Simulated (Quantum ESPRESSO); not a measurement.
# CsH (Fm-3m) in Quantum ESPRESSO: further runs, part 2 of 4

Quantum ESPRESSO 7.5.

## 3. Phonons, AM05

pw.in

```
&CONTROL
  calculation = 'scf'
  prefix = 'pwscf'
  outdir = './tmp'
  pseudo_dir = './pseudo'
  tprnfor = .true.
  tstress = .true.
  disk_io = 'low'
/
&SYSTEM
  ibrav = 0
  A = 4.50851284
  nat = 2
  ntyp = 2
  ecutwfc = 72
  nbnd = 10
  input_dft = 'XC-000I-000I-120L-135L-000I-000I'
  occupations = 'smearing'
  smearing = 'fd'
  degauss = 0.00367493
/
&ELECTRONS
  conv_thr = 4d-10
  electron_maxstep = 120
  mixing_beta = 0.5
/
ATOMIC_SPECIES
Cs   132.9055 Cs.upf
H      1.0080 H.upf
CELL_PARAMETERS alat
   0.0000000000    0.7071067807    0.7071067807
   0.7071067807    0.0000000000    0.7071067807
   0.7071067807    0.7071067807    0.0000000000
ATOMIC_POSITIONS alat
Cs     0.0000000000    0.0000000000    0.0000000000
H      0.7071067807    0.7071067807    0.7071067807
K_POINTS automatic
4 4 4 1 1 1
```

relax.in

```
&CONTROL
  calculation = 'vc-relax'
  prefix = 'pwscf'
  outdir = './tmp'
  pseudo_dir = './pseudo'
  tprnfor = .true.
  tstress = .true.
  disk_io = 'low'
  nstep = 40
  forc_conv_thr = 0.0001
  etot_conv_thr = 1d-06
/
&SYSTEM
  ibrav = 0
  A = 4.50851284
  nat = 2
  ntyp = 2
  ecutwfc = 72
  nbnd = 10
  input_dft = 'XC-000I-000I-120L-135L-000I-000I'
  occupations = 'smearing'
  smearing = 'fd'
  degauss = 0.00367493
/
&ELECTRONS
  conv_thr = 4d-10
  electron_maxstep = 120
  mixing_beta = 0.5
/
&IONS
  ion_dynamics = 'bfgs'
/
&CELL
  cell_dynamics = 'bfgs'
  press = 0
  press_conv_thr = 0.2
/
ATOMIC_SPECIES
Cs   132.9055 Cs.upf
H      1.0080 H.upf
CELL_PARAMETERS alat
   0.0000000000    0.7071067807    0.7071067807
   0.7071067807    0.0000000000    0.7071067807
   0.7071067807    0.7071067807    0.0000000000
ATOMIC_POSITIONS alat
Cs     0.0000000000    0.0000000000    0.0000000000
H      0.7071067807    0.7071067807    0.7071067807
K_POINTS automatic
4 4 4 1 1 1
```

scf2.in

```
&CONTROL
  calculation = 'scf'
  prefix = 'pwscf'
  outdir = './tmp'
  pseudo_dir = './pseudo'
  tprnfor = .true.
  tstress = .true.
  disk_io = 'low'
/
&SYSTEM
  ibrav = 0
  A = 4.52253935
  nat = 2
  ntyp = 2
  ecutwfc = 72
  nbnd = 10
  input_dft = 'XC-000I-000I-120L-135L-000I-000I'
  occupations = 'fixed'
/
&ELECTRONS
  conv_thr = 1d-13
  electron_maxstep = 120
  mixing_beta = 0.5
  startingpot = 'file'
  startingwfc = 'file'
/
ATOMIC_SPECIES
Cs   132.9055 Cs.upf
H      1.0080 H.upf
CELL_PARAMETERS alat
   0.0000000000    0.7071067808    0.7071067808
   0.7071067808    0.0000000000    0.7071067808
   0.7071067808    0.7071067808    0.0000000000
ATOMIC_POSITIONS alat
Cs     0.0000000000    0.0000000000    0.0000000000
H      0.7071067808    0.7071067808    0.7071067808
K_POINTS automatic
4 4 4 1 1 1
```

ph.in

```
phonons of CsH
&INPUTPH
  prefix = 'pwscf'
  outdir = './tmp'
  tr2_ph = 1d-18
  fildyn = 'dyn'
  niter_ph = 90
  alpha_mix(1) = 0.7
  epsil = .true.
/
0.0000000000 0.0000000000 0.0000000000
```

dynmat.in

```
&INPUT
  fildyn = 'dyn'
  asr = 'crystal'
  lperm = .true.
  filout = 'dynmat.disp'
  fileig = 'dynmat.eig'
/
```

dynmat_lo.in

```
&INPUT
  fildyn = 'dyn'
  asr = 'crystal'
  filout = 'dynmat_lo.disp'
  fileig = 'dynmat_lo.eig'
  q(1) = 0
  q(2) = 0
  q(3) = 1
/
```

Potentials or basis: PseudoDojo 0.4.1 SR PBE standard.

The run is started by

```sh
$ OMP_NUM_THREADS=1 pw.x -in pw.in > pw.out
$ OMP_NUM_THREADS=1 pw.x -in relax.in > relax.out
$ OMP_NUM_THREADS=1 pw.x -in scf2.in > scf2.out
$ OMP_NUM_THREADS=1 ph.x -in ph.in > ph.out
$ OMP_NUM_THREADS=1 dynmat.x -in dynmat.in > dynmat.out
$ OMP_NUM_THREADS=1 dynmat.x -in dynmat_lo.in > dynmat_lo.out
```

pw.out:

```text
This program is part of the open-source Quantum ESPRESSO suite
     for quantum simulation of materials; please cite
         "P. Giannozzi et al., J. Phys.:Condens. Matter 21 395502 (2009);
         "P. Giannozzi et al., J. Phys.:Condens. Matter 29 465901 (2017);
         "P. Giannozzi et al., J. Chem. Phys. 152 154105 (2020);
     in publications or presentations arising from this work. More details at

     IMPORTANT: XC functional enforced from input :
     Exchange-correlation= XC-000I-000I-120L-135L-000I-000I
                           (   0   0 120 135   0   0   0)
     Any further DFT definition will be discarded
     Please, verify this is what you really want

     Message from routine setup:
     using ibrav=0 with symmetry is DISCOURAGED, use correct ibrav instead

     G-vector sticks info
     --------------------
     sticks:   dense  smooth     PW     G-vecs:    dense   smooth      PW
     Sum        1429    1429    421                35989    35989    5601

     Using Slab Decomposition

     bravais-lattice index     =            0
     lattice parameter (alat)  =       8.5199  a.u.
     unit-cell volume          =     437.3021 (a.u.)^3
     number of atoms/cell      =            2
     number of atomic types    =            2
     number of electrons       =        10.00
     number of Kohn-Sham states=           10
     kinetic-energy cutoff     =      72.0000  Ry
     charge density cutoff     =     288.0000  Ry
     scf convergence threshold =      4.0E-10
     mixing beta               =       0.5000
     number of iterations used =            8  plain     mixing
     Exchange-correlation= XC-000I-000I-120L-135L-000I-000I
                           (   0   0 120 135   0   0   0)

     celldm(1)=   8.519854  celldm(2)=   0.000000  celldm(3)=   0.000000
     celldm(4)=   0.000000  celldm(5)=   0.000000  celldm(6)=   0.000000

[... 8 lines left out ...]
               b(3) = (  0.707107  0.707107 -0.707107 )

     PseudoPot. # 1 for Cs read from file:
     Cs.upf
     Pseudo is Norm-conserving + core correction, Zval =  9.0
     Generated using ONCVPSP code by D. R. Hamann
     Using radial grid of 2414 points,  8 beta functions with:
                l(1) =   0
                l(2) =   0
                l(3) =   1
                l(4) =   1
                l(5) =   2
                l(6) =   2
                l(7) =   3
                l(8) =   3

     PseudoPot. # 2 for H  read from file:
     H.upf
     Pseudo is Norm-conserving, Zval =  1.0
     Generated using ONCVPSP code by D. R. Hamann
     Using radial grid of 1166 points,  3 beta functions with:
                l(1) =   0
                l(2) =   0
                l(3) =   1

     atomic species   valence    mass     pseudopotential
     Cs                9.00   132.90550     Cs( 1.00)
     H                 1.00     1.00800     H ( 1.00)

     48 Sym. Ops., with inversion, found

   Cartesian axes

     site n.     atom                  positions (alat units)
         1        Cs     tau(   1) = (   0.0000000   0.0000000   0.0000000  )
         2        H      tau(   2) = (   0.7071068   0.7071068   0.7071068  )

     number of k points=    10  Fermi-Dirac smearing, width (Ry)=  0.0037
                       cart. coord. in units 2pi/alat
        k(    1) = (   0.0883883   0.0883883   0.0883883), wk =   0.0625000
        k(    2) = (   0.2651650   0.2651650  -0.0883883), wk =   0.1875000
        k(    3) = (  -0.2651650  -0.2651650   0.4419417), wk =   0.1875000
        k(    4) = (  -0.0883883  -0.0883883   0.2651650), wk =   0.1875000
        k(    5) = (   0.4419417   0.0883883   0.0883883), wk =   0.1875000
        k(    6) = (  -0.0883883  -0.4419417   0.6187184), wk =   0.3750000
        k(    7) = (   0.0883883  -0.2651650   0.4419417), wk =   0.3750000
        k(    8) = (  -0.6187184   0.0883883   0.0883883), wk =   0.1875000
        k(    9) = (   0.2651650   0.2651650   0.2651650), wk =   0.0625000
        k(   10) = (  -0.2651650  -0.2651650   0.7954951), wk =   0.1875000

     Dense  grid:    35989 G-vectors     FFT dimensions: (  48,  48,  48)

     WARNING: libxc functional with ID  120 depends
      on external parameters: check the user_guide of
      QE if you need to modify them or to check their
      default values.

     WARNING: libxc functional with ID  135 depends
      on external parameters: check the user_guide of
      QE if you need to modify them or to check their
      default values.

     Initial potential from superposition of free atoms

     starting charge       9.9618, renormalised to      10.0000
     Starting wfcs are    6 randomized atomic wfcs +    4 random wfcs

     Self-consistent Calculation

     iteration #  1     ecut=    72.00 Ry     beta= 0.50
     Davidson diagonalization with overlap
     ethr =  1.00E-02,  avg # of iterations =  6.6

     total energy              =     -47.72250676 Ry
     estimated scf accuracy    <       0.16148718 Ry
[... 43 lines left out ...]
     iteration #  8     ecut=    72.00 Ry     beta= 0.50
     Davidson diagonalization with overlap
     ethr =  1.96E-11,  avg # of iterations =  4.8

     End of self-consistent calculation

          k = 0.0884 0.0884 0.0884 (  4525 PWs)   bands (ev):

   -18.0082  -4.6578  -4.5323  -4.5323   1.9337   8.0917   8.6822   8.6823
     9.1497   9.9630

          k = 0.2652 0.2652-0.0884 (  4522 PWs)   bands (ev):

   -17.9642  -5.0652  -4.6746  -4.5697   2.7686   6.7863   7.8965   8.6210
     9.6907  10.2299

          k =-0.2652-0.2652 0.4419 (  4498 PWs)   bands (ev):
[... 16 lines left out ...]
   -17.9202  -5.1201  -4.9360  -4.7616   2.7008   7.0638   7.8827   9.0370
    10.7656  11.4891

          k = 0.0884-0.2652 0.4419 (  4509 PWs)   bands (ev):

   -17.9383  -5.1659  -4.7955  -4.6557   2.9159   6.6932   7.6587   8.8129
    10.1483  11.1224

          k =-0.6187 0.0884 0.0884 (  4505 PWs)   bands (ev):

   -17.9205  -5.1843  -4.8339  -4.7637   2.3985   6.7485   8.5662  10.2616
    10.4369  11.9902

          k = 0.2652 0.2652 0.2652 (  4525 PWs)   bands (ev):
[... 6 lines left out ...]
   -17.9276  -5.1756  -4.9022  -4.6667   2.9672   6.5942   7.8987   8.8565
    10.6917  10.8554

     the Fermi energy is     4.7406 ev

!    total energy              =     -47.74743389 Ry
     estimated scf accuracy    <          2.7E-10 Ry
     smearing contrib. (-TS)   =      -0.00000000 Ry
     internal energy E=F+TS    =     -47.74743389 Ry

     The total energy is F=E-TS. E is the sum of the following terms:
     one-electron contribution =      -7.04148260 Ry
     hartree contribution      =       6.38326152 Ry
     xc contribution           =     -14.25849079 Ry
     ewald contribution        =     -32.83072202 Ry

     convergence has been achieved in   8 iterations

     Forces acting on atoms (cartesian axes, Ry/au):

     atom    1 type  1   force =     0.00000000   -0.00000000    0.00000000
     atom    2 type  2   force =     0.00000000    0.00000000    0.00000000

     Total force =     0.000000     Total SCF correction =     0.000000

     Computing stress (Cartesian axis) and pressure

          total   stress  (Ry/bohr**3)                   (kbar)     P=        0.82
   0.00000561   0.00000000   0.00000000            0.82        0.00        0.00
   0.00000000   0.00000561   0.00000000            0.00        0.82        0.00
   0.00000000   0.00000000   0.00000561            0.00        0.00        0.82

=------------------------------------------------------------------------------=
   JOB DONE.
=------------------------------------------------------------------------------=
```

relax.out:

```text
This program is part of the open-source Quantum ESPRESSO suite
     for quantum simulation of materials; please cite
         "P. Giannozzi et al., J. Phys.:Condens. Matter 21 395502 (2009);
         "P. Giannozzi et al., J. Phys.:Condens. Matter 29 465901 (2017);
         "P. Giannozzi et al., J. Chem. Phys. 152 154105 (2020);
[... 1663 lines left out ...]
  -0.00000000   0.00000005  -0.00000000           -0.00        0.01       -0.00
   0.00000000  -0.00000000   0.00000005            0.00       -0.00        0.01

=------------------------------------------------------------------------------=
   JOB DONE.
=------------------------------------------------------------------------------=
```

Wall time 1.8 min (1 thread of Intel Xeon 6975P-C (Granite Rapids), shared host); peak memory 0.11 GiB.

Results:

```
Free energy                                             : -649.6371 eV
Relaxed volume                                          : 32.70 Å³/atom
Relaxed cell                                            : a = 4.523 Å, b = 4.523 Å, c = 4.523 Å, α = 60.00°, β = 60.00°, γ = 60.00°
Space group after relaxing (to 0.05 Å)                  : Fm-3m (No. 225)
Pressure after relaxing                                 : 0.0 GPa
Electronic dielectric tensor (diagonal)                 : 3.08
Born charges (mean of the diagonal)                     : Cs +1.13; H -1.13 e
Highest phonon frequency at Γ, LO-TO splitting left out : 347 cm⁻¹
Static dielectric tensor (diagonal)                     : 10.95
```

The path:
```csv
step,energy change (eV),largest force (eV/Å),pressure (GPa),volume (Å³)
1,0.0000,0.0000,0.08,64.80
2,0.0000,0.0000,0.08,64.83
3,0.0000,0.0000,0.07,64.86
4,0.0000,0.0000,0.07,64.90
5,-0.0001,0.0000,0.06,64.97
6,-0.0001,0.0000,0.04,65.07
7,-0.0001,0.0000,0.02,65.22
8,-0.0002,0.0000,0.00,65.41
9,-0.0002,0.0000,0.00,65.41
```

Final structure:
```
Cs H
1.0
     0.00000    3.19792    3.19792
     3.19792    0.00000    3.19792
     3.19792    3.19792    0.00000
Cs H
1 1
Direct
  0.00000 0.00000 0.00000
  0.50000 0.50000 0.50000
```

Levels at points of the mesh, in eV from the valence-band top:
```tsv
k point	band 1	band 2	band 3	band 4	band 5	band 6	band 7	band 8	band 9	band 10
(0.12, 0.12, 0.12)	-21.23	-7.88	-7.76	-7.76	-1.27	4.87	5.46	5.46	5.91	6.73
```

Phonon frequencies in cm⁻¹ (negative: imaginary):
| q point | frequencies |
| --- | --- |
| (0.000, 0.000, 0.000) | -5 -5 -5 347 347 347 |

Electronic dielectric tensor:
```
3.08 0.00 0.00
0.00 3.08 0.00
0.00 0.00 3.08
```

Born effective charge tensors (e):
atom 1, Cs
```
1.13 0.00 0.00
0.00 1.13 0.00
0.00 0.00 1.13
```
atom 2, H
```
-1.13  0.00  0.00
 0.00 -1.13  0.00
 0.00  0.00 -1.13
```

Optical modes at Γ, degenerate ones joined, polar ones without the macroscopic field:
```tsv
cm⁻¹	components	symmetry	active in	IR intensity, summed ((D/Å)²/amu)
350	3	T1u	IR	88.42
```

Zone-centre frequencies without and with the macroscopic field along z (cm⁻¹):
```
                optical modes in rising order
       without                    350 350 350
with the field                    350 350 659
```

Static dielectric tensor, electrons and zone-centre modes:
```
10.95  0.00  0.00
 0.00 10.95  0.00
 0.00  0.00 10.95
```

Caveat: the potentials were made for another functional, which shifts forces and pressure.

(Part 2 of 4 ends here.)
